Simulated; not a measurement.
# Migration of O in ZrO2 (Cubic zirconia)

Supercell of 24 sites with charge +2; relaxed ends, then a climbing-image band.

The COD entry's cell or inner coordinates are ideal or old and differ from later refinements, so a difference from it is no clean test against experiment.

Computed with an electronic-structure code (DFT PBE, scalar-relativistic, plane waves, PAW, unless a step's input says otherwise).

1 further run of the same task is left out (set aside as unsound or not needed).

### 1 Starting point

Symmetry: Fm-3m, No. 225, cubic system. The conventional cell has a = 5.116 Å, b = 5.116 Å, c = 5.116 Å, α = 90.00°, β = 90.00°, γ = 90.00°. Around Zr (site symmetry m-3m) lie 8 O at 2.22 Å. Around O (site symmetry -43m) lie 4 Zr at 2.22 Å.

Structure file:

```xyz
3
Lattice="0.0000 2.5579 2.5579 2.5579 0.0000 2.5579 2.5579 2.5579 0.0000" Properties=species:S:1:pos:R:3 pbc="T T T"
Zr    0.0000    0.0000    0.0000
O     1.2789    1.2789    1.2789
O     3.8368    3.8368    3.8368
```

It is the result of an earlier relaxation at this level (volume 11.16 Å³/atom; gap on the mesh: 3.32 eV).

### 2 Relaxing the first end

The supercell's rows are -2 2 0; 0 2 0; 0 2 -2 in vectors of the relaxed cell. Atom 9 is the O that will move.

The input, input.yaml:

```yaml
crystal:
  lattice:
    - [5.1157963599, -5.1157963599, 0.0]
    - [5.1157963599, 0.0, 5.1157963599]
    - [0.0, -5.1157963599, 5.1157963599]
  atoms:
    - { symbol: Zr, position: [0.5, 0.0, 0.5] }
    - { symbol: Zr, position: [0.5, 0.0, 0.0] }
    - { symbol: Zr, position: [0.5, 0.5, 0.5] }
    - { symbol: Zr, position: [0.5, 0.5, 0.0] }
    - { symbol: Zr, position: [1.0, 0.0, 0.5] }
    - { symbol: Zr, position: [1.0, 0.0, 0.0] }
    - { symbol: Zr, position: [1.0, 0.5, 0.5] }
    - { symbol: Zr, position: [1.0, 0.5, 0.0] }
    - { symbol: O, position: [0.375, 0.375, 0.875] }
    - { symbol: O, position: [0.375, 0.375, 0.375] }
    - { symbol: O, position: [0.375, 0.875, 0.875] }
    - { symbol: O, position: [0.375, 0.875, 0.375] }
    - { symbol: O, position: [0.875, 0.375, 0.875] }
    - { symbol: O, position: [0.875, 0.375, 0.375] }
    - { symbol: O, position: [0.875, 0.875, 0.875] }
    - { symbol: O, position: [0.875, 0.875, 0.375] }
    - { symbol: O, position: [0.125, 0.125, 0.625] }
    - { symbol: O, position: [0.125, 0.625, 0.625] }
    - { symbol: O, position: [0.125, 0.625, 0.125] }
    - { symbol: O, position: [0.625, 0.125, 0.625] }
    - { symbol: O, position: [0.625, 0.125, 0.125] }
    - { symbol: O, position: [0.625, 0.625, 0.625] }
    - { symbol: O, position: [0.625, 0.625, 0.125] }
total_charge: 2
basis:
  ecutwfc: 420
  xc_grid: 2
kpoints:
  mp_grid: { grid: [2, 2, 2], shift: [0.0, 0.0, 0.0] }
hamiltonian:
  xc: pbe
scf:
  occupations: { method: gaussian, width: 0.02 }
output:
  forces: true
  stress: false
  eigenvalues: true
  write_density: true
  write_potential: true
  elf: true
  volumetric_format: npy
relax:
  adjacent_minimum: "off"
  f_tol: 0.02
  max_steps: 60
```

On the command line:

```bash
dft run input.yaml --threads 4 --pin off --max-ram 10240MiB --backend cpu --events-out ev --progress --plain --runs-dir out
```

Standard output, shortened:

```text
Warning: RAYON_NUM_THREADS=4 ignored (pool sized by the plan → 4); use --threads N
[...]
Pseudopotentials: kind: paw
Pseudopotential: Zr, paw, valence charge 12, recommended cutoff 420 eV (normal), Zr.paw
Pseudopotential: O, paw, valence charge 6, recommended cutoff 420 eV (normal), O.paw
Functional definition: PBE
[...]
Crystal: 23 atoms, lattice volume = 267.775 Å³
Basis set: ecut = 420 eV, 5209 PW (Γ), exchange–correlation on 100×100×100 points (8 copies of the dense FFT grid, shifted against one another)
Bands: 115, of which v1, the nominal top of the filled ones, is band 92 counted from 1 (91 counted from 0)
Symmetry: 24 space group operations
Space group: F-43m (ITA 216), of the structure as read, at distance tolerance 6.4e-5 Å
[...]
relax step   1: F+E_penalty+E_count = -42046.51547765 eV  Δ(F+E_penalty+E_count) = +0.000e0 eV  max|allowed force component| = 2.290e0 eV/Å  Δτ_max = 0.0000 Å  (9 SCF iters, dr2 threshold 1.00e-5 eV, accepted)
[...]
relax step   4: F+E_penalty+E_count = -42048.92415973 eV  Δ(F+E_penalty+E_count) = -1.379e-1 eV  max|allowed force component| = 2.809e-1 eV/Å  Δτ_max = 0.0376 Å  (6 SCF iters, dr2 threshold 1.29e-5 eV, accepted)
[...]
relax step   5: F+E_penalty+E_count = -42049.00683430 eV  Δ(F+E_penalty+E_count) = -8.267e-2 eV  max|allowed force component| = 4.924e-2 eV/Å  Δτ_max = 0.0540 Å  (6 SCF iters, dr2 threshold 4.93e-6 eV, accepted)
SCF iter   1: F=—  HF=-42049.007994 eV  |F-HF|=—  |Δ(HF+E_count)|=         —  Δρ=3.19e-4  dr2=2.23e-4  ethr=2.28e-6  ⟨swp⟩=2.0  Hψ=605  notcnv=0  defer=40
[...]
```

### 3 More of the same log: O on a O site beside a O vacancy, charge +2, atoms relaxed

The log, continued:

```text
SCF iter   2: F=—  HF=-42049.007961 eV  |F-HF|=—  |Δ(HF+E_count)|=   3.30e-5  Δρ=1.53e-4  dr2=5.05e-5  ethr=1.21e-7  ⟨swp⟩=3.0  Hψ=590  notcnv=0  defer=40
SCF iter   3: F=—  HF=-42049.007450 eV  |F-HF|=—  |Δ(HF+E_count)|=   5.11e-4  Δρ=8.13e-5  dr2=1.27e-5  ethr=2.74e-8  ⟨swp⟩=2.0  Hψ=466  notcnv=0  defer=40
SCF iter   4: F=—  HF=-42049.007448 eV  |F-HF|=—  |Δ(HF+E_count)|=   1.86e-6  Δρ=1.60e-5  dr2=6.04e-7  ethr=6.88e-9  ⟨swp⟩=2.0  Hψ=480  notcnv=0  defer=40
SCF iter   5: F=—  HF=-42049.007448 eV  |F-HF|=—  |Δ(HF+E_count)|=   1.62e-7  Δρ=8.24e-6  dr2=1.64e-7  ethr=5.43e-11  ⟨swp⟩=13.3  Hψ=2431  notcnv=0
SCF iter   6: F=-42049.007448 eV  HF=-42049.007448 eV  |F-HF|=4.46e-9  |Δ(HF+E_count)|=   8.68e-9  Δρ=2.40e-6  dr2=1.60e-8  ethr=5.43e-11  ⟨swp⟩=8.3  Hψ=1977  notcnv=0
SCF 6 converged in 6 iterations: F = -42049.007448 eV  dr2 = 1.60e-8
relax step   6: F+E_penalty+E_count = -42049.00744823 eV  Δ(F+E_penalty+E_count) = -6.139e-4 eV  max|allowed force component| = 1.302e-3 eV/Å  Δτ_max = 0.0028 Å  (6 SCF iters, accepted)
SCF converged after 6 iterations
Free energy (F): -42049.007448 eV
Harris-Foulkes:  -42049.007448 eV  (|F-HF|=4.46e-9)
Internal energy: -42049.007448 eV  (E = F + TS)
E sigma→0 (E₀):  -42049.007448 eV
Fermi energy:    13.167047 eV
--- Per-component energies (eV) ---
  E_band       = -640.540884
  E_kinetic    = 5273.715884
  E_local      = -9388.461814  (includes V_loc(G=0)·N_el)
  E_nonlocal   = 1315.324451
  E_hartree    = 3126.682295
  E_xc         = -2397.944537
  E_vxc        = -2936.824151  (∫ρ·V_xc dr)
  E_paw        = -25987.278857  (= ΣΔE_a)
  E_vpaw       = -1157.697777  (= ΣTr[D̂ρ^β])
  E_aug_tail   = 0.037204  (compensation charges beyond the density's cutoff)
  E_ewald      = -13991.082074
  E_smearing   = -0.000000  (= −TS)
  E_closure    = -0.000000  (closes the sum)
  E_deformation_potential = 41.915561  (in the stress; not in F)
  Σ components = -42049.007448   (vs F -42049.007448, Δ=0.00e0)
--- Forces (eV/Å), atoms counted from 1 ---
  atom   1  Zr    -0.00130189    -0.00130189    -0.00130189
  atom   2  Zr     0.00030911    -0.00030911    -0.00030911
  atom   3  Zr     0.00130189    -0.00130189     0.00130189
  atom   4  Zr     0.00130189     0.00130189    -0.00130189
  atom   5  Zr    -0.00030911    -0.00030911     0.00030911
  atom   6  Zr    -0.00030911     0.00030911    -0.00030911
  atom   7  Zr    -0.00130189     0.00130189     0.00130189
  atom   8  Zr     0.00030911     0.00030911     0.00030911
  atom   9  O      0.00070401    -0.00000000    -0.00000000
  atom  10  O     -0.00000000     0.00000000     0.00000000
  atom  11  O      0.00000000     0.00000000    -0.00070401
  atom  12  O      0.00000000    -0.00070401     0.00000000
  atom  13  O      0.00000000     0.00070401     0.00000000
  atom  14  O      0.00000000     0.00000000     0.00070401
  atom  15  O      0.00000000    -0.00000000    -0.00000000
  atom  16  O     -0.00070401    -0.00000000    -0.00000000
  atom  17  O      0.00114946    -0.00000000    -0.00000000
  atom  18  O      0.00000000     0.00000000    -0.00114946
  atom  19  O      0.00000000    -0.00114946     0.00000000
  atom  20  O      0.00000000     0.00114946     0.00000000
  atom  21  O      0.00000000     0.00000000     0.00114946
  atom  22  O      0.00000000    -0.00000000    -0.00000000
  atom  23  O     -0.00114946    -0.00000000    -0.00000000
  max |Σ_I F_I| component: 4.45e-17 eV/Å
--- Band table (eV) ---
  k-point 0: bands = ["-36.7799", "-36.7503", "-36.7503", "-36.7503", "-36.1993", "-36.1650", "-36.1650", "-36.1650", "-15.2711", "-15.0504", "-15.0504", "-15.0242", "-15.0242", "-15.0242", "-14.9329", "-14.6735", "-14.6735", "-14.6735", "-14.6683", "-14.6683", "-14.6683", "-14.4134", "-14.4134", "-14.4134", "-14.3254", "-14.3254", "-14.1708", "-14.1708", "-14.1708", "-14.1554", "-14.1554", "-14.1554", "-6.4404", "-5.8738", "-5.4742", "-5.4665", "-5.4665", "-5.4665", "-5.1136", "-5.1136", "-4.6112", "-4.3652", "-4.3652", "-4.2847", "-4.2847", "-4.2847", "-4.0330", "5.9594", "5.9594", "5.9594", "6.5602", "6.5602", "6.5602", "7.3297", "7.3297", "7.3297", "7.5921", "7.5921", "7.6127", "7.6127", "7.6127", "8.4392", "8.5660", "8.5660", "8.5660", "8.6440", "8.6440", "8.6440", "8.9361", "9.0120", "9.0120", "9.0120", "9.6148", "9.6148", "9.6148", "9.7078", "9.7078", "9.7078", "9.7794", "9.7794", "9.7794", "9.9786", "9.9786", "10.5031", "10.5031", "10.5031", "10.5431", "10.5431", "10.5431", "11.3504", "11.3504", "11.3504", "14.9836", "14.9836", "15.1567", "15.2700", "15.2700", "15.2700", "15.6577", "15.6577", "15.6577", "15.7940", "15.7940", "15.8156", "15.8156", "15.8156", "16.3834", "16.3834", "16.3834", "17.1650", "17.1650", "17.3286", "17.4748", "17.4748", "17.4748"]
[... 2 lines left out ...]
--- Relaxed structure (6 steps of the walk, 6 accepted, 0 SCFs on fresh bases) ---
  F+E_penalty+E_count = -42049.00744823 eV   max|allowed force component| = 1.302e-3 eV/Å
  atoms:
    - { symbol: Zr, position: [0.4966608106099526, 0.01001756817014271, 0.49666081060995254] }
    - { symbol: Zr, position: [0.515594087571829, -0.0051980291906096356, -0.0051980291906096356] }
    - { symbol: Zr, position: [0.49666081060995254, 0.49666081060995254, 0.49666081060995254] }
    - { symbol: Zr, position: [0.4966608106099526, 0.49666081060995254, 0.01001756817014271] }
    - { symbol: Zr, position: [0.9948019708093905, -0.005198029190609632, 0.515594087571829] }
    - { symbol: Zr, position: [0.9948019708093905, -0.005198029190609631, -0.005198029190609631] }
    - { symbol: Zr, position: [1.0100175681701427, 0.49666081060995254, 0.49666081060995254] }
    - { symbol: Zr, position: [0.9948019708093905, 0.515594087571829, -0.005198029190609632] }
    - { symbol: O, position: [0.3510013409477539, 0.35100134094775387, 0.8989986590522461] }
    - { symbol: O, position: [0.37500000000000006, 0.37500000000000006, 0.37500000000000006] }
    - { symbol: O, position: [0.3510013409477537, 0.8989986590522463, 0.8989986590522463] }
    - { symbol: O, position: [0.3510013409477539, 0.8989986590522461, 0.35100134094775387] }
    - { symbol: O, position: [0.8989986590522463, 0.3510013409477537, 0.8989986590522463] }
    - { symbol: O, position: [0.8989986590522461, 0.35100134094775387, 0.35100134094775387] }
    - { symbol: O, position: [0.875, 0.875, 0.875] }
    - { symbol: O, position: [0.8989986590522463, 0.8989986590522463, 0.3510013409477537] }
    - { symbol: O, position: [0.1272298784186705, 0.12722987841867053, 0.6227701215813295] }
    - { symbol: O, position: [0.1272298784186704, 0.6227701215813296, 0.6227701215813296] }
    - { symbol: O, position: [0.1272298784186705, 0.6227701215813295, 0.12722987841867053] }
    - { symbol: O, position: [0.6227701215813296, 0.1272298784186704, 0.6227701215813296] }
    - { symbol: O, position: [0.6227701215813295, 0.12722987841867053, 0.12722987841867053] }
    - { symbol: O, position: [0.625, 0.625, 0.625] }
    - { symbol: O, position: [0.6227701215813296, 0.6227701215813296, 0.1272298784186704] }
```

Wall time 45 s (4 threads of AMD EPYC (Zen 3), shared host); peak memory 0.79 GiB.

Step by step:

```csv
step,energy from step 1 (eV/cell),largest force component (eV/Å)
1,0.0000,2.2901
2,-1.6871,2.0074
3,-2.2708,0.4538
4,-2.4087,0.2809
5,-2.4914,0.0492
6,-2.4920,0.0013
```

Step 1 is the start.

The largest move, 0.25 Å, is shared by several atoms, O11 among them.

For the maps the cell is shifted so that the defect's site lies at its middle.

Density in a lattice plane of the grid's cell (edges 7.23 and 7.23 Å, at 0.513 of the third edge), which holds O.

Values in e/Å³, 12 rows by 12 columns:
```
2.16 6.77 1.33 0.13 0.05 0.15 1.40 4.15 0.89 0.11 0.05 0.17
0.22 1.08 0.86 0.16 0.05 0.05 0.14 0.48 0.40 0.10 0.04 0.05
0.07 0.18 0.32 0.14 0.06 0.05 0.06 0.20 0.41 0.16 0.05 0.05
0.23 0.18 0.44 0.37 0.17 0.23 0.17 0.19 0.89 0.73 0.15 0.18
2.22 1.18 0.33 0.37 0.35 1.40 1.98 0.42 0.34 0.62 0.26 0.50
3.99 6.67 0.90 0.14 0.18 1.52 7.12 2.75 0.24 0.12 0.11 0.33
0.59 3.16 1.27 0.16 0.06 0.25 2.01 2.54 0.38 0.07 0.04 0.08
0.08 0.29 0.35 0.12 0.05 0.05 0.17 0.38 0.23 0.06 0.04 0.04
0.05 0.14 0.33 0.15 0.05 0.05 0.06 0.19 0.32 0.12 0.04 0.04
0.08 0.15 0.78 0.76 0.16 0.14 0.14 0.21 0.89 0.63 0.12 0.08
0.56 0.28 0.33 0.74 0.35 0.62 1.29 0.50 0.43 0.72 0.26 0.32
4.13 3.16 0.36 0.14 0.16 0.66 5.46 4.30 0.43 0.15 0.14 0.51
```
Columns run along the first of these edges and rows up along the second, over one cell in 12 and 12 even steps from the bottom left corner. Atoms in the plane (fractional): O at (0.51, 0.49), O at (0.06, 0.49), O at (0.06, 0.95).

ELF in the same plane.

Values, 12 rows by 12 columns:
```
0.82 0.42 0.81 0.19 0.02 0.25 0.79 0.75 0.76 0.13 0.02 0.32
0.42 0.77 0.75 0.29 0.04 0.04 0.19 0.49 0.45 0.12 0.03 0.04
0.04 0.08 0.15 0.07 0.03 0.04 0.02 0.06 0.15 0.05 0.02 0.04
0.42 0.10 0.35 0.27 0.12 0.43 0.25 0.07 0.44 0.37 0.05 0.31
0.81 0.77 0.16 0.26 0.21 0.80 0.81 0.45 0.14 0.32 0.09 0.63
0.76 0.44 0.74 0.08 0.13 0.79 0.36 0.79 0.30 0.04 0.04 0.48
0.70 0.79 0.81 0.29 0.04 0.43 0.80 0.81 0.61 0.06 0.02 0.11
0.09 0.34 0.43 0.17 0.03 0.04 0.25 0.44 0.28 0.06 0.04 0.04
0.02 0.05 0.13 0.05 0.02 0.03 0.02 0.06 0.13 0.04 0.02 0.04
0.09 0.05 0.40 0.38 0.05 0.23 0.19 0.07 0.45 0.32 0.04 0.10
0.71 0.35 0.13 0.38 0.12 0.63 0.80 0.49 0.16 0.38 0.09 0.48
0.75 0.81 0.45 0.05 0.05 0.63 0.62 0.72 0.45 0.04 0.05 0.64
```
Columns run along the first of these edges and rows up along the second, over one cell in 12 and 12 even steps from the bottom left corner. Atoms in the plane (fractional): O at (0.51, 0.49), O at (0.06, 0.49), O at (0.06, 0.95).

Both are smooth fields of the valence electrons: close to the nuclei they are not physical.

The highest ELF values outside the cores: 0.84 in the shell around O, 0.6 Å from O.

### 4 Relaxing the second end

O now sits on the site that was empty.

input.yaml: that of step 2 with these lines changed.

```diff
@@ -14,3 +14,3 @@
     - { symbol: Zr, position: [1.0, 0.5, 0.0] }
-    - { symbol: O, position: [0.375, 0.375, 0.875] }
+    - { symbol: O, position: [0.125, 0.125, 1.125] }
     - { symbol: O, position: [0.375, 0.375, 0.375] }
```

On the command line:

```bash
dft run input.yaml --threads 4 --pin off --max-ram 10240MiB --backend cpu --events-out ev --progress --plain --runs-dir out
```

Standard output, shortened:

```text
Warning: RAYON_NUM_THREADS=4 ignored (pool sized by the plan → 4); use --threads N
[...]
[... 4 set-up lines as earlier in the session ...]
[...]
Crystal: 23 atoms, lattice volume = 267.775 Å³
[...]
relax step   4: F+E_penalty+E_count = -42048.92415943 eV  Δ(F+E_penalty+E_count) = -1.379e-1 eV  max|allowed force component| = 2.809e-1 eV/Å  Δτ_max = 0.0376 Å  (6 SCF iters, dr2 threshold 1.29e-5 eV, accepted)
[...]
relax step   5: F+E_penalty+E_count = -42049.00683427 eV  Δ(F+E_penalty+E_count) = -8.267e-2 eV  max|allowed force component| = 4.923e-2 eV/Å  Δτ_max = 0.0540 Å  (6 SCF iters, dr2 threshold 4.93e-6 eV, accepted)
[...]
SCF iter   4: F=—  HF=-42049.007448 eV  |F-HF|=—  |Δ(HF+E_count)|=   1.87e-6  Δρ=1.60e-5  dr2=6.05e-7  ethr=6.89e-9  ⟨swp⟩=2.0  Hψ=480  notcnv=0  defer=40
```

[end of part 1 of 3]
